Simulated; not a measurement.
Trial structures of LiBH₄

LiBH₄ was placed in 3 structures, taken from a database of computed structures, borrowed from other compounds or built from prototypes, and relaxed with PBEsol and then r2SCAN+rVV10 in a plane-wave code, symmetry kept. Energies are static, from a final single point; gaps are the least over its mesh and special points. Spin-unpolarised throughout; all numbers are computed.

| start | ends in | volume (Å³/atom) | energy, r2SCAN+rVV10 (meV/atom) | gap, r2SCAN+rVV10 (eV) | shaken (PBEsol) |
| --- | --- | --- | --- | --- | --- |
| database cell Ama2 (12 atoms) | Ama2 | 8.14 | 12 | 5.76 | not tested |
| database cell P1 (12 atoms) | P2_1/m | 8.12 | 0 | 6.92 | not tested |
| database cell P6_3mc (12 atoms) | P6_3mc | 8.92 | 29 | 7.23 | not tested |

Energies count from the lowest cell; the last column tells what a randomly displaced small cell does when relaxed without symmetry, which tests only the distortions that fit it.

Of the symmetric cells the lowest is the one started from database cell P1 (12 atoms), which ends in P2_1/m (No. 11), 12 meV an atom below the next (database cell Ama2 (12 atoms)). Other structures, not tried here, could lie lower.

The cells in order of energy (the first three):
- database cell P1 (12 atoms): P2_1/m, 8.12 Å³ an atom. Around Li lie 8 H at 1.93–2.25 Å and 4 B at 2.39–2.55 Å; around B lie 4 H at 1.21–1.23 Å and 4 Li at 2.39–2.55 Å; around H lie 1 B at 1.21 Å and 1 Li at 1.93 Å; around H lie 1 B at 1.22 Å and 2 Li at 2.00–2.10 Å; around H lie 1 B at 1.23 Å and 3 Li at 2.05–2.25 Å.
- database cell Ama2 (12 atoms): Ama2, 8.14 Å³ an atom. Li has 8 H at 1.99–2.30 Å and 4 B at 2.46–2.58 Å; B has 4 H at 1.21–1.22 Å and 4 Li at 2.46–2.58 Å; H has 1 B at 1.22 Å and 2 Li at 2.04–2.30 Å; H has 1 B at 1.22 Å and 2 Li at 2.07 Å; H has 1 B at 1.21 Å and 2 Li at 1.99 Å.
- database cell P6_3mc (12 atoms): P6_3mc, 8.92 Å³ an atom. Li has 7 H at 1.87–2.09 Å and 3 B at 2.45 Å; B has 4 H at 1.21–1.22 Å and 3 Li at 2.45 Å; H has 1 B at 1.21 Å and 1 Li at 1.87 Å; H has 1 B at 1.22 Å and 2 Li at 2.09 Å.

The lowest symmetric cell:
```yaml
crystal:
  lattice:
    - [4.38971, 0.00003, 0.00495]
    - [-0.00019, 4.80194, -0.15030]
    - [-0.00534, -0.20060, 4.62657]
  atoms:
    - { symbol: Li, position: [0.99757, 0.18038, 0.01289] }
    - { symbol: Li, position: [0.49758, 0.31984, 0.49067] }
    - { symbol: B, position: [0.49759, 0.44758, 0.99899] }
    - { symbol: B, position: [0.99756, 0.05263, 0.50458] }
    - { symbol: H, position: [0.99757, 0.89391, 0.69662] }
    - { symbol: H, position: [0.22278, 0.00454, 0.35439] }
    - { symbol: H, position: [0.99757, 0.29899, 0.59765] }
    - { symbol: H, position: [0.49758, 0.20122, 0.90591] }
    - { symbol: H, position: [0.27237, 0.49568, 0.14918] }
    - { symbol: H, position: [0.72285, 0.49569, 0.14917] }
    - { symbol: H, position: [0.49758, 0.60631, 0.80695] }
    - { symbol: H, position: [0.77230, 0.00453, 0.35440] }
```

Wall times with 12 atoms in the input: r2SCAN+rVV10 single point (3 runs), 6.2 to 24 s each; PBEsol relaxation (3 runs), 7.6 to 25 s each; r2SCAN+rVV10 relaxation (3 runs), 20 to 65 s each. They ran on 4 threads of various AMD EPYC and Arm Neoverse processors. Launch command: `dft run input.yaml --threads 4 --pin off --max-ram 4608MiB --backend cpu --events-out ev --progress --plain --runs-dir out`. Each time covers all that its run computed. The hosts were shared, and the program was a development build.
